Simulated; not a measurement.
# SiO₂: a fit and a missing row

SiO₂, Ama2, a = 8.253 Å, b = 8.763 Å, c = 4.958 Å. This isn't the usual stable structure of the compound. The program: LDA, PAW, 420 eV, Γ-centred 4×6×6 mesh on 12 atoms, Gaussian smearing 0.02 eV; no spin polarisation. Shape and atoms are relaxed at each volume; pressure is positive in compression.

```tsv
V (Å³/atom)	P (GPa)
14.042	1.43
14.490	0.66
14.938	-0.01
15.386	-0.62
15.835	?
```

Take V0 = 14.938 Å³/atom, count pressures from its P0 = -0.01 GPa, fit the third-order Birch–Murnaghan form to the other rows, and predict the missing pressure.

With the Eulerian strain f = ½[(V0/V)^(2/3) − 1] and y = (P − P0)/[3f(1 + 2f)^(5/2)], the form is the line y = B0 + 1.5 B0 (B0′ − 4) f. Rows (f, y): 0.02105, 20.57; 0.01025, 20.71; -0.00975, 21.91. Means f = 0.007183, y = 21.063; Σ(Δf)² = 0.0004884, ΣΔfΔy = -0.02226; the slope is their ratio. y = 21.39 − 45.58 f GPa, so B0 = 21.4 GPa and B0′ = 4 + 2 × (-45.58)/(3 × 21.39) = 2.58. At V = 15.835, f = -0.01907, y = 22.259 and P = -1.17 GPa. The run gave -1.16 GPa, so the fit is 0.01 GPa too low, within twice the rms miss on the fitted rows (0.007 GPa). The form still works here, 33 % of the fitted range beyond its end.

Wall time of the runs with 12 atoms in the input, where recorded: LDA fixed-volume relaxation (4 runs), 62 to 71 s each on 2 threads of Arm Neoverse V2; LDA cell relaxation, 3.8 min on 2 threads of Intel Xeon at 2.5 GHz (Skylake/Cascade Lake). Each time covers all that its run computed. The hosts were shared with other jobs. The program was a development build.
